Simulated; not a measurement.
# YN (Fm-3m): settings compared

Aim: see how the results for YN move with the level of theory and the settings. Levels: PBEsol, HSE06, PBE0. Tasks: single point.

All numbers are computed with an electronic-structure code; they aren't measurements. Logs are shortened: lines on timing, memory, paths and dates and some standing lists are left out, and cuts for length are marked.

## 1. The structure

It takes space group Fm-3m (No. 225, cubic). The conventional cell has a = 4.877 Å, b = 4.877 Å, c = 4.877 Å, α = 90.00°, β = 90.00°, γ = 90.00°. Around Y (site symmetry m-3m) lie 6 N at 2.44 Å. N (site symmetry m-3m) has 6 Y at 2.44 Å as nearest neighbours.

## 2. Single point, PBEsol

Input file input.yaml:

```yaml
crystal:
  lattice:
    - [0.0, 2.4385, 2.4385]
    - [2.4385, 0.0, 2.4385]
    - [2.4385, 2.4385, 0.0]
  atoms:
    - { symbol: "Y", position: [0.0, 0.0, 0.0] }
    - { symbol: "N", position: [0.5, 0.5, 0.5] }
kpoints:
  mp_grid: { grid: [6, 6, 6] }
scf:
  occupations: { method: fermi_dirac, width: 0.05 }
hamiltonian:
  xc: pbesol
  pseudopotentials: { kind: all_electron, datasets: crystal }
output:
  forces: true
  stress: true
  eigenvalues: true
```

Potentials or basis: all-electron PAW datasets made for the crystal.

Launch:

```console
$ dft run input.yaml --threads 2 --pin off --max-ram 8192MiB --backend cpu --events-out ev --progress --plain --runs-dir out
```

Log:

```text
Warning: RAYON_NUM_THREADS=2 ignored (pool sized by the plan → 2); use --threads N
hamiltonian.pseudopotentials.datasets: crystal makes datasets for this crystal and solves the spheres of its atoms anew in each pass: cutoff 280.0 eV, the density's 1120.0 eV; for an error of 0.50 meV an atom under PBE, 1.0 meV for the cell; an energy difference from a run of another recipe may be off by several times the error for the cell, under r2SCAN by more, where some 0.1 meV an atom stays at smaller errors; N in spheres of 1.122 Å, 5 of its electrons in bands; Y in spheres of 1.312 Å, 11 of its electrons in bands
Engine: dft, x86_64-unknown-linux-gnu
Pseudopotentials: kind: all_electron
Pseudopotential: Y, paw, valence charge 11, recommended cutoff 280 eV (normal), crystal/all_electron/pbesol/scalar/gaussian/Y, Koelling and Harmon's equation, gaussian nucleus
Pseudopotential: N, paw, valence charge 5, recommended cutoff 280 eV (normal), crystal/all_electron/pbesol/scalar/gaussian/N, Koelling and Harmon's equation, gaussian nucleus
Functional definition: PBEsol
  exchange = pbesol_x
  correlation = pbesol_c
Crystal: 2 atoms, lattice volume = 29.000 Å³
Basis set: ecut = 280 eV, 331 PW (Γ), exchange–correlation on 40×40×40 points (8 copies of the dense FFT grid, shifted against one another)
Bands: 12, of which v1, the nominal top of the filled ones, is band 8 counted from 1 (7 counted from 0)
Symmetry: 48 space group operations
Space group: Fm-3m (ITA 225), of the structure as read, at distance tolerance 3.1e-5 Å
k-points: 16 of 216
Non-local potential: Y, projectors of the file, l = 0: 2, l = 1: 2, l = 2: 1
Non-local potential: N, projectors of the file, l = 0: 1, l = 1: 2
PAW form: soft (Blöchl's): semilocal exchange-correlation on the pseudo side does not see the compensation charge
PAW one-centre angular grid: Y, 590 points (default); XC on its mesh's 1877 points in the sphere
PAW one-centre angular grid: N, 110 points (default); XC on its mesh's 1995 points in the sphere
Initial density: superposition of atomic densities (neutral atoms: chi_scale 0, normalization atom)
Initial wavefunctions: pseudopotential atomic-orbital guess
Functional: x = pbesol(κ = 0.804, μ = 0.12345679012345678), c = pbesol(β = 0.046)
iter 1 solved again at ethr=6.03e-2 eV; its pass at ethr=1.00e-1 eV (dr2=9.66e0 eV) is discarded
SCF iter   1: F=—  HF=-93556.042452 eV  |F-HF|=—  |Δ(HF+E_count)|=         —  Δρ=1.53e-1  dr2=9.38e0  ethr=6.03e-2  ⟨swp⟩=2.1  Hψ=963  notcnv=0
preconditioner: auto → none  [insulator: Δε(μ)=2.734 eV  Ē_g=17.635 eV  σ=0.050 eV  W_gap=1.00  n_scr=8 (ndim 8)  ℏωp=25.8 eV  f_vac=0.000  D(μ)=0.00/eV (n_scr^D=0)  ε∞_Penn≈3.1]
SCF iter   2: F=—  HF=-93555.871605 eV  |F-HF|=—  |Δ(HF+E_count)|=   1.71e-1  Δρ=1.71e-1  dr2=9.09e0  ethr=5.86e-2  ⟨swp⟩=4.0  Hψ=547  notcnv=0
iter 3 solved again at ethr=1.10e-3 eV; its pass at ethr=5.68e-2 eV (dr2=1.77e-1 eV) is discarded
SCF iter   3: F=—  HF=-93554.050391 eV  |F-HF|=—  |Δ(HF+E_count)|=    1.82e0  Δρ=2.19e-2  dr2=1.80e-1  ethr=1.10e-3  ⟨swp⟩=3.2  Hψ=875  notcnv=0
SCF iter   4: F=—  HF=-93554.072219 eV  |F-HF|=—  |Δ(HF+E_count)|=   2.18e-2  Δρ=1.86e-2  dr2=1.74e-1  ethr=1.10e-3  ⟨swp⟩=3.6  Hψ=502  notcnv=0
SCF iter   5: F=—  HF=-93554.041010 eV  |F-HF|=—  |Δ(HF+E_count)|=   3.12e-2  Δρ=8.62e-3  dr2=3.78e-2  ethr=1.09e-3  ⟨swp⟩=2.2  Hψ=476  notcnv=0
SCF iter   6: F=—  HF=-93554.033705 eV  |F-HF|=—  |Δ(HF+E_count)|=   7.31e-3  Δρ=1.92e-3  dr2=1.76e-3  ethr=2.36e-4  ⟨swp⟩=2.9  Hψ=425  notcnv=0
SCF iter   7: F=—  HF=-93554.033980 eV  |F-HF|=—  |Δ(HF+E_count)|=   2.76e-4  Δρ=6.26e-4  dr2=1.88e-4  ethr=1.10e-5  ⟨swp⟩=2.2  Hψ=413  notcnv=0
SCF iter   8: F=—  HF=-93554.033944 eV  |F-HF|=—  |Δ(HF+E_count)|=   3.62e-5  Δρ=6.81e-5  dr2=2.10e-6  ethr=1.17e-6  ⟨swp⟩=3.1  Hψ=352  notcnv=0
SCF iter   9: F=-93554.033936 eV  HF=-93554.033936 eV  |F-HF|=9.78e-9  |Δ(HF+E_count)|=   8.29e-6  Δρ=9.88e-6  dr2=1.89e-8  ethr=1.31e-8  ⟨swp⟩=3.3  Hψ=391  notcnv=0
SCF 1 converged in 9 iterations: F = -93554.033935 eV  dr2 = 1.89e-8
  Residual-converged pass: ⟨swp⟩=4.5  Hψ=534  notcnv=0  max |occ|·‖R‖ = 5.1e-6 eV (tolerance 5.3e-6 eV)  dr2=1.77e-8  dr2_onsite=1.10e-8  max |Δocc| = 3.5e-10
SCF converged after 9 iterations
Free energy (F): -93554.033935 eV
Harris-Foulkes:  -93554.033935 eV  (|F-HF|=9.78e-9)
Internal energy: -93554.032250 eV  (E = F + TS)
E sigma→0 (E₀):  -93554.033093 eV
Entropy (-TS):   -0.001685 eV (-0.843 meV/atom)
Past the cutoff: the bands carry plane waves up to 1.75 times it, of which those up to 1.5 times it add -0.000146 eV an atom, each by itself; the spheres take 0.000115 eV an atom off the energy for waves past 1.75 times it
By the cutoff:   a pressure is off by up to 0.006 GPa (1.2 times the spheres' own share and the shells' term, over an atom's volume, and 0.004 GPa: a bound that held against runs at twice the plane waves)
Past the cutoffs: a stress includes 0.0018 GPa for waves and charges beyond them, in addition to the slope of what the spheres take
In the spheres:  the bands' charges fall short by 7.6e-8 e at most (sound up to 1e-3)
Fermi energy:    13.668734 eV
--- Per-component energies (eV) ---
  E_band       = -22.472689
  E_kinetic    = 295.405412
  E_local      = -366.965914  (includes V_loc(G=0)·N_el)
  E_nonlocal   = 10.849381
  E_hartree    = 200.526685
  E_xc         = -143.635767
  E_vxc        = -187.521182  (∫ρ·V_xc dr)
  E_paw        = -93938.788655  (= ΣΔE_a)
  E_vpaw       = -1729.038821  (= ΣTr[D̂ρ^β])
  E_ewald      = -1165.170300
  E_smearing   = -0.001685  (= −TS)
  E_closure    = 1553.746909  (closes the sum)
  Σ components = -93554.033935   (vs F -93554.033935, Δ=0.00e0)
  The terms above E_closure are by the made datasets' own strengths, without shells solved beside the bands.
--- Forces (eV/Å), atoms counted from 1 ---
  atom   1  Y     -0.00000000    -0.00000000     0.00000000
  atom   2  N      0.00000000    -0.00000000    -0.00000000
  max |Σ_I F_I| component: 7.03e-30 eV/Å
--- Stress (GPa, compression-positive) ---
       -1.976801       0.000000       0.000000
        0.000000      -1.976801      -0.000000
       -0.000000      -0.000000      -1.976801
  P = ⅓ Tr σ = -1.9768 GPa (-19.768 kbar)
--- Band table (eV; the first three rows and the last of 16) ---
  k-point 0: bands = ["-27.0118", "-6.6834", "-6.6834", "-6.6834", "0.7644", "13.6235", "13.6235", "13.6235", "16.7238", "16.7238"]
  k-point 1: bands = ["-26.9806", "-7.0161", "-6.7056", "-6.7056", "1.2295", "12.1841", "12.8161", "12.8161", "16.9204", "17.3789"]
  k-point 2: bands = ["-26.9172", "-7.6024", "-6.7493", "-6.7493", "2.1268", "10.2779", "11.7457", "11.7457", "17.8568", "18.9349"]
  k-point 15: bands = ["-26.8447", "-7.4424", "-7.1679", "-7.0943", "1.5671", "11.8365", "12.0458", "12.2497", "15.9852", "19.2999"]
```

It took 1.6 s on 2 threads of AMD EPYC 7R13 (Zen 3), shared host; peak memory 0.38 GiB.

Results:

- Free energy: -93554.0339 eV
- Pressure: -2.0 GPa
- Band gap on the k mesh: 0.09 eV, indirect (least direct gap 0.48 eV)

Levels at points of the mesh, in eV from the valence-band top:
| k point | band 4 | band 5 | band 6 | band 7 | band 8 | band 9 | band 10 |
| --- | --- | --- | --- | --- | --- | --- | --- |
| (0.00, 0.00, 0.00) | -20.31 | -12.86 | 0.00 | 0.00 | 0.00 | 3.10 | 3.10 |
| (0.00, 0.00, -0.50) | -20.39 | -11.04 | -4.15 | -2.29 | -2.29 | 5.72 | 6.41 |
| (0.00, -0.50, -0.50) | -20.65 | -12.44 | -1.50 | -0.39 | -0.39 | 0.09 | 6.91 |

A k mesh can miss the band edges. A hybrid or GW would open this gap; PBEsol tends to underestimate it.

## 3. Single point, HSE06

Edit input.yaml of step 2 so:

```diff
@@ -13,3 +13,3 @@
 hamiltonian:
-  xc: pbesol
+  xc: hse06
   pseudopotentials: { kind: all_electron, datasets: crystal }
@@ -18,2 +18 @@
   stress: true
-  eigenvalues: true
```

Potentials or basis: all-electron PAW datasets made for the crystal.

Launch:

```console
$ dft run input.yaml --threads 2 --pin off --max-ram 8192MiB --backend cpu --events-out ev --progress --plain --runs-dir out
```

It took 35 s on 2 threads of AMD EPYC 7R13 (Zen 3), shared host; peak memory 0.8 GiB.

The run converged. Its results:

```
Free energy            : -93613.7084 eV
Pressure               : 0.6 GPa
Band gap on the k mesh : 1.07 eV, indirect (least direct gap 1.53 eV)
```

Levels at points of the mesh, in eV from the valence-band top:
```tsv
k point	band 5	band 6	band 7	band 8	band 9	band 10
(0.00, 0.00, 0.00)	-14.39	0.00	0.00	0.00	4.32	4.32
(0.00, 0.00, -0.50)	-12.38	-4.50	-2.48	-2.48	7.19	7.82
(0.00, -0.50, -0.50)	-13.93	-1.76	-0.46	-0.46	1.07	8.24
```

A k mesh can miss the band edges.

## 4. Single point, PBE0

Edit input.yaml of step 3 so:

```diff
@@ -13,3 +13,3 @@
 hamiltonian:
-  xc: hse06
+  xc: pbe0
   pseudopotentials: { kind: all_electron, datasets: crystal }
```

Launch:

```console
$ dft run input.yaml --threads 2 --pin off --max-ram 8192MiB --backend cpu --events-out ev --progress --plain --runs-dir out
```

Run time: 36 s. Hardware: 2 threads of AMD EPYC 7R13 (Zen 3), shared host; peak memory 0.8 GiB.

It converged, with:

```yaml
Free_energy: -93613.5430 eV
Pressure: 0.7 GPa
Band_gap_on_the_k_mesh: 1.73 eV, indirect (least direct gap 2.20 eV)
```

Levels at points of the mesh, in eV from the valence-band top:
| k point | band 6 | band 7 | band 8 | band 9 | band 10 |
| --- | --- | --- | --- | --- | --- |
| (0.00, 0.00, 0.00) | 0.00 | 0.00 | 0.00 | 5.04 | 5.04 |
| (0.00, 0.00, -0.50) | -4.58 | -2.54 | -2.54 | 7.94 | 8.53 |
| (0.00, -0.50, -0.50) | -1.81 | -0.46 | -0.46 | 1.73 | 8.96 |

A k mesh can miss the band edges.

## 5. Summary

| level | cutoff (eV) | gap on the mesh (eV) | pressure (GPa) |
| --- | --- | --- | --- |
| PBEsol | 280 | 0.09 | -2.0 |
| HSE06 | 310 | 1.07 | 0.6 |
| PBE0 | 310 | 1.73 | 0.7 |

Alike in all rows: task single point; potentials or basis all-electron PAW datasets made for the crystal; no spin polarisation; cell as given; k mesh 6 × 6 × 6; smearing fermi-dirac 0.05 eV.

On the cell as given the gap runs from 0.09 eV (PBEsol) to 1.73 eV (PBE0). The pressure there spans -2.0 GPa (PBEsol) to 0.7 GPa (PBE0); a positive pressure means that this level wants a larger cell, a negative one a smaller.

Compare energies only between runs with the same functional and basis.
